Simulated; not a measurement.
# Response of CsH to small distortions

```yaml
crystal:
  lattice:
    - [0.00000, 3.18800, 3.18800]
    - [3.18800, 0.00000, 3.18800]
    - [3.18800, 3.18800, 0.00000]
  atoms:
    - { symbol: Cs, position: [0.00000, 0.00000, 0.00000] }
    - { symbol: H, position: [0.50000, 0.50000, 0.50000] }
```

Atom numbers follow the list: Cs1, H2.

The cell is COD entry 9008622, as deposited and not checked against the literature; nothing was relaxed.

Spin–orbit coupling is left out, though it moves levels of the heavy atoms by tenths of an eV or more.

These are results of DFT, PBE, all-electron PAW with datasets made for the crystal, scalar-relativistic, not measurements.

Sampling and basis: a Γ-centred 8×8×8 k mesh, Fermi–Dirac smearing of 0.03 eV, cutoff 180 eV (chosen by the program for this cell), no spin polarisation.

The unchanged cell is at 0.26 GPa.

x, y and z are the Cartesian axes of the cell as listed; fractional coordinates follow a strain, and an engineering shear is twice the off-diagonal strain component.

Vzz stands for the principal value of largest size of the field-gradient tensor, whatever its axis.

Spin–orbit coupling is left out, which moves gradients at and beside heavy atoms by some per cent and at worst by a factor of two.

Question: One change gave: energy change under 1 meV/atom; stress change (xx, yy, zz, yz, xz, xy) 0.00, 0.00, 0.00, -0.12, -0.12, -0.12 GPa, compression positive; Vzz in 10²¹ V/m²: Cs1 0 → -1.40 (η = 0.00), H2 0 → 0 (under 0.004); gap on the k mesh 2.33 → 2.31 eV. Which change was it?
A. equal xy, yz and zx engineering shear strains of +2 %
B. z strained by +1 % at fixed volume
C. atom 1 (Cs) moved by (0.0693, 0.0693, 0.0693) Å

Answer: A. For z strained by +1 % at fixed volume: energy change under 1 meV/atom; stress change (xx, yy, zz, yz, xz, xy) 0.10, 0.10, -0.19, 0.00, 0.00, 0.00 GPa, compression positive; Vzz in 10²¹ V/m²: Cs1 0 → 1.04 (η = 0.00), H2 0 → -0.01 (η = 0.00); gap on the k mesh 2.33 → 2.33 eV. For atom 1 (Cs) moved by (0.0693, 0.0693, 0.0693) Å: energy change +2 meV/atom; stress change (xx, yy, zz, yz, xz, xy) 0.03, 0.03, 0.03, -0.01, -0.01, -0.01 GPa, compression positive; change of the force on Cs1 (-0.035, -0.035, -0.035) eV/Å; Vzz in 10²¹ V/m²: Cs1 0 → 0.21 (η = 0.00), H2 0 → 0 (under 0.004).

Question: What force constant does this one finite step give for Cs1 along its displacement (all its periodic images move with it)?

Answer: k = −ΔF·u/|u|² = 0.51 eV/Å², so the force pulls the atom back.

Run times: 4 timed runs behind this (inputs of 2 atoms) needed 6 to 13 s of wall time each, on one thread of Arm Neoverse V1. Launch command: `dft run input.yaml --threads 1 --pin off --max-ram 2048MiB --backend cpu --events-out ev --progress --plain --runs-dir out`. The hosts were shared with other jobs. The program was a development build.
